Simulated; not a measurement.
Relaxation of TiSb2

Theory: DFT r2SCAN, scalar-relativistic, plane waves, PAW. Run with 500 eV cutoff, 10×10×10 k-mesh, Gaussian smearing of 0.10 eV, no spin polarisation.

What was changed: relaxed at 90 GPa.

Other phases may be more stable at this pressure.

Command:

```bash
dft run input.yaml --threads 1 --pin off --max-ram 2560MiB --backend cpu --events-out ev --progress --plain --runs-dir out
```

Input:

```yaml
crystal:
  lattice:
    - [-2.9963743957, 2.9963743957, 2.5148725747]
    - [2.9963743957, -2.9963743957, 2.5148725747]
    - [2.9963743957, 2.9963743957, -2.5148725747]
  atoms:
    - { symbol: Ti, position: [0.25, 0.25, 0.0] }
    - { symbol: Ti, position: [0.75, 0.75, 0.0] }
    - { symbol: Sb, position: [0.6537297146, 0.1537297146, 0.8074594291] }
    - { symbol: Sb, position: [0.1537297146, 0.3462702854, 0.5] }
    - { symbol: Sb, position: [0.3462702854, 0.8462702854, 0.1925405709] }
    - { symbol: Sb, position: [0.8462702854, 0.6537297146, 0.5] }
basis:
  ecutwfc: 500
kpoints:
  mp_grid: { grid: [10, 10, 10] }
hamiltonian:
  xc: r2scan
scf:
  occupations: { method: gaussian, width: 0.1 }
output:
  forces: true
  stress: true
  eigenvalues: true
  write_density: true
  write_potential: true
  elf: true
  volumetric_format: npy
relax:
  adjacent_minimum: "off"
  f_tol: 0.008
  max_steps: 50
  cell: { stress_tol: 0.08, p_target: 90.0 }
```

F is the free energy. Steps run on the plane waves of an earlier cell, but the last one, and at times one on the way, on a freshly chosen basis, so a repeated geometry can differ a little in energy. The relaxation lowers the enthalpy F + PV at the target pressure, so F itself can rise.

At step 2 F + PV rises: a step can overshoot before the optimiser corrects it.

Steps:

| step | F − F(1) (eV) | largest force component (eV/Å) | V (Å³/atom) | P (GPa) |
| --- | --- | --- | --- | --- |
| 1 | 0.0000 | 0.126 | 15.053 | 76.49 |
| 2 | 6.0421 | 0.263 | 13.439 | 128.07 |
| 3 | 1.4324 | 0.028 | 14.587 | 88.79 |
| 4 | 1.5932 | 0.006 | 14.539 | 90.12 |
| 5 | 1.5851 | 0.001 | 14.541 | 90.04 |
| 6 | 1.5860 | 0.001 | 14.541 | 90.03 |

Relaxed structure:

```cif
data_structure
_symmetry_space_group_name_H-M 'P 1'
_symmetry_Int_Tables_number 1
_cell_length_a 4.8747
_cell_length_b 4.8747
_cell_length_c 4.8747
_cell_angle_alpha 104.871
_cell_angle_beta 104.871
_cell_angle_gamma 119.125
_cell_volume 87.25
loop_
_atom_site_label
_atom_site_type_symbol
_atom_site_fract_x
_atom_site_fract_y
_atom_site_fract_z
_atom_site_occupancy
Ti1 Ti 0.25000 0.25000 0.00000 1
Ti2 Ti 0.75000 0.75000 0.00000 1
Sb1 Sb 0.65447 0.15447 0.80893 1
Sb2 Sb 0.15447 0.34553 0.50000 1
Sb3 Sb 0.34553 0.84553 0.19107 1
Sb4 Sb 0.84553 0.65447 0.50000 1
```

The structure is tetragonal, space group I4/mcm (No. 140). The conventional cell has a = 5.944 Å, b = 5.944 Å, c = 4.939 Å, α = 90.00°, β = 90.00°, γ = 90.00°. Ti (site symmetry 422) is surrounded by 2 Ti at 2.47 Å and 8 Sb at 2.57 Å. Around Sb (site symmetry m2m) lie 4 Ti at 2.57 Å and 3 Sb at 2.60 to 2.95 Å.

The run converged. The run took 3 min on 1 thread of Intel(R) Xeon(R) 6975P-C (Granite Rapids), on a shared host, peak memory 0.95 GiB.